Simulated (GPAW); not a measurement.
Input of a GPAW 26.7.0 run:

The input run.py:

```python
import numpy as np
from ase import Atoms
from gpaw import PW
from gpaw.dft import DFT
from gpaw.hubbard import aoom

atoms = Atoms(['Co', 'O'],
              cell=[[-1.50800044, 1.50800044, 2.10725036],
                    [1.50800044, -1.50800044, 2.10725036],
                    [1.50800044, 1.50800044, -2.10725036]],
              scaled_positions=[[0.0, 0.0, 0.0],
                                [0.5, 0.5, 0.0]],
              pbc=True)

dft = DFT(atoms,
          mode=PW(600),
          xc='PBE',
          kpts={'size': (9, 9, 9), 'gamma': True},
          occupations={'name': 'methfessel-paxton', 'order': 0, 'width': 0.05},
          setups={'Co': ':d,7.0'},
          nbands=19,
          convergence={'density': 0.0001, 'energy': 1e-05},
          maxiter=120,
          txt='gpaw.txt')
print(f'Energy: {dft.calculate_energy():.6f} eV')
print('Forces (eV/A):')
print(dft.calculate_forces().round(4))
print('Stress (eV/A^3):', dft.calculate_stress().round(6))
dft.write_converged()
dft.write_gpw_file('gs.gpw')
for a, l in {0: 2}.items():
    setup = dft.setups[a]
    for s, D_ii in enumerate(dft.density.D_asii[a]):
        n_mm = aoom(D_ii, l, setup.l_j, setup.n_j, setup.N0_q)[0] / 2
        print(f'atom {a} spin {s} trace {n_mm.trace():.4f} eigenvalues', *np.linalg.eigvalsh(n_mm).round(3))
        np.savetxt(f'occupation-{a}-{s}.dat', n_mm, fmt='%8.4f')
```

Potentials or basis: GPAW PAW data sets (gpaw-data 1.2.1), pw.

Launch:

```console
$ OMP_NUM_THREADS=1 python run.py
```

Question: Estimate the band gap on the k mesh.

Answer: None (metal or under the smearing width).

Question: What does it give for the pressure?

Answer: -14.1 GPa.

Stress tensor (GPa, compression positive):
```
 -8.07   0.00   0.00
  0.00  -8.07   0.00
  0.00   0.00 -26.05
```

Caveat: the cutoff is short for stress and forces, so pressures can be off by a GPa or more; an odd number of electrons without spin polarisation forces a metal; a magnetic or distorted state may lie lower; the run has no spin polarisation; U without spin polarisation on a metal has little footing. Spin polarisation is off, so any magnetic state and its effect on volume and gap are missing.

Run time: the GPAW run behind this (2 atoms in its input) took 41 s of wall time on one thread of Intel Xeon at 2.7 GHz. The host was shared, so the time is rough.
